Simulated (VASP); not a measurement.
Nb2CS2 in VASP: the effect of functional

Nb2CS2, a slab with vacuum:

```
CELL_PARAMETERS angstrom
3.27400 0.00000 0.00000
-1.63700 2.83536 0.00000
0.00000 0.00000 28.75109
ATOMIC_POSITIONS crystal
S 0.00000 0.00000 0.26086
S 0.33333 0.66667 0.44391
S 0.66667 0.33333 0.55609
S 0.00000 0.00000 0.73914
Nb 0.33333 0.66667 0.31636
Nb 0.00000 0.00000 0.38840
Nb 0.00000 0.00000 0.61160
Nb 0.66667 0.33333 0.68364
C 0.66667 0.33333 0.35238
C 0.33333 0.66667 0.64762
```

Alike in all runs:

| Property | Result |
| --- | --- |
| Program | VASP 6.6.1 |
| Task | work function |
| Cutoff | 520 eV |
| k mesh | 7 × 7 × 1 |
| Occupations | fermi-dirac, width 0.05 eV |
| Spin | no spin polarisation |

| functional | potentials or basis | largest force (eV/Å) | work function (eV) |
| --- | --- | --- | --- |
| LDA | VASP PAW LDA potentials, release 64 (S, Nb_sv, C) | 3.31 | 6.10 |
| PBEsol | VASP PAW PBE potentials, release 64 (S, Nb_sv, C) | 3.40 | 5.88 |
| RPBE | VASP PAW PBE potentials, release 64 (S, Nb_sv, C) | 3.64 | 5.75 |
| revPBE | VASP PAW PBE potentials, release 64 (S, Nb_sv, C) | 3.62 | 5.75 |
| BLYP | VASP PAW PBE potentials, release 64 (S, Nb_sv, C) | ? | ? |
| PW91 | VASP PAW PBE potentials, release 64 (S, Nb_sv, C) | 3.61 | 5.91 |

What does the run with functional BLYP give?

Largest force 3.81 eV/Å; work function 5.64 eV.

Caveats: the PAW data sets were made with another functional, which shifts forces and pressure a little (some runs).

Runs at the PBE level aren't shown here.

Cost: 6 timed runs behind this needed 2.3 to 4.3 min of wall time each (median 2.4 min), on one MPI rank of AMD EPYC 9R45 (Zen 5). Launch command: `mpirun -np 1 vasp_std > vasp.out`. The hosts were shared with other jobs.
